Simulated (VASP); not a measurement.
Write the native input for VASP 6.6.1 that does the following.

- Task: core levels
- Functional: r2SCAN
- Potentials or basis: VASP PAW PBE potentials, release 64 (Ti_sv, In_d, C)
- Cutoff: 520 eV
- k mesh: 11 × 11 × 3
- Occupations: methfessel-paxton, width 0.1 eV
- Spin: no spin polarisation
- Further INCAR settings: ALGO = Normal; EDIFF = 1e-06

The structure of Ti2InC lies in POSCAR:

```
Ti2InC
1.0
    3.1355898060      0.0000000000      0.0000000000
   -1.5677949030      2.7155004280      0.0000000000
    0.0000000000      0.0000000000     14.1305132300
Ti In C
4 2 2
Direct
    0.6666666700      0.3333333300      0.5787604700
    0.6666666700      0.3333333300      0.9212395300
    0.3333333300      0.6666666700      0.0787604700
    0.3333333300      0.6666666700      0.4212395300
    0.6666666700      0.3333333300      0.2500000000
    0.3333333300      0.6666666700      0.7500000000
    0.0000000000      0.0000000000      0.5000000000
    0.0000000000      0.0000000000      0.0000000000
```

The cell comes from a database or a generator and needn't be the stable form of this composition.

These files were run (other wordings do the same):

INCAR

```
SYSTEM = Ti2InC
ALGO = Normal
EDIFF = 1E-6
ENCUT = 520
ICORELEVEL = 1
ISIF = 2
ISMEAR = 1
KPAR = 4
LASPH = .TRUE.
LCHARG = .FALSE.
LMIXTAU = .TRUE.
LREAL = .FALSE.
LWAVE = .FALSE.
METAGGA = R2SCAN
NELM = 80
PREC = Accurate
SIGMA = 0.1
```

KPOINTS

```
k-points
0
G
  11 11 3
  0 0 0
```

Potentials or basis: VASP PAW PBE potentials, release 64 (Ti_sv, In_d, C).

Launch:

```console
$ cat potpaw_PBE.64/Ti_sv/POTCAR potpaw_PBE.64/In_d/POTCAR potpaw_PBE.64/C/POTCAR > POTCAR
$ mpirun -np 4 vasp_std > vasp.out
```

Results of the run:

```json
{"Pressure": "0.0 GPa", "Largest force": "0.007 eV/Å", "Band gap on the k mesh": "none (metal or under the smearing width)"}
```

Caveat: the PAW data sets were made with another functional, which shifts forces and pressure a little.

Run time: 2.7 min on 4 MPI ranks on Intel(R) Xeon(R) Platinum 8488C (Sapphire Rapids), with other jobs on the host, peak memory 0.35 GiB a rank.
